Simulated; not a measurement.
La4Cu4SeS3O4 (P4mm) from a database structure, relaxed with r2SCAN. The symmetry is P4mm (No. 99, tetragonal); a = 5.661 Å, c = 8.598 Å in the conventional setting, 17.22 Å³ an atom. Around La lie 4 O at 2.37 Å; around La lie 4 O at 2.36 Å; around Cu lie 3 S at 2.40 Å and 1 Se at 2.54 Å; around Se lie 4 Cu at 2.54 Å; around S lie 4 Cu at 2.40 Å; around O lie 4 La at 2.36–2.37 Å.

```
CELL_PARAMETERS angstrom
5.66135 0.00000 0.00000
0.00000 5.66135 0.00000
0.00000 0.00000 8.59788
ATOMIC_POSITIONS crystal
La 0.50000 0.50000 0.84912
La 0.00000 0.00000 0.85140
La 0.00000 0.50000 0.14299
La 0.50000 0.00000 0.14299
Cu 0.23707 0.76293 0.50554
Cu 0.76293 0.23707 0.50554
Cu 0.23707 0.23707 0.50554
Cu 0.76293 0.76293 0.50554
Se 0.50000 0.50000 0.34063
S 0.00000 0.00000 0.33528
S 0.00000 0.50000 0.65826
S 0.50000 0.00000 0.65826
O 0.25009 0.74991 0.99648
O 0.74991 0.25009 0.99648
O 0.25009 0.25009 0.99648
O 0.74991 0.74991 0.99648
```

3 runs of the program on this cell differ in the functional (and in the settings that go with it). Levels are in eV from each run's valence top; v1 is the last filled band, c1 the first empty one.

Run A, mean stress 0.0 GPa (compression positive):
```
point     v2     v1    c1    c2
    Γ   0.00   0.00  1.91  2.22
    X  -0.77  -0.54  2.71  2.81
    M  -0.66  -0.59  2.49  2.49
```

Run B, mean stress +1.3 GPa (compression positive):
```
point     v2     v1    c1    c2
    Γ   0.00   0.00  1.60  1.77
    X  -0.78  -0.57  2.39  2.49
    M  -0.67  -0.60  2.12  2.12
```

Run C, mean stress +0.2 GPa (compression positive):
```
point     v2     v1    c1    c2
    Γ   0.00   0.00  2.85  2.95
    X  -0.90  -0.73  3.61  3.73
    M  -0.79  -0.76  3.40  3.40
```

Task: Match the runs to PBE, r2SCAN, HSE06.

Result: A is r2SCAN, B is PBE, C is HSE06. In order of the gap: PBE 1.60, r2SCAN 1.91, HSE06 2.85 eV.

No spin polarisation and no zero-point or thermal motion.

The runs are scalar-relativistic, without spin-orbit coupling.

The stress of a hybrid is loosely converged in these runs.

The meshes of the hybrids are coarse, so their gaps aren't converged to the digits shown.

Wall times with 16 atoms in the input: PBE band structure, 17 s; r2SCAN single point, 19 s; PBE relaxation, 31 s; r2SCAN relaxation, 35 s; HSE06 single point, 2.7 min. They ran on one NVIDIA H100 GPU, with 2 threads of AMD EPYC 7R13 (Zen 3). This isn't a like-for-like benchmark. The hosts were shared, so the times are rough. The program was a development build.
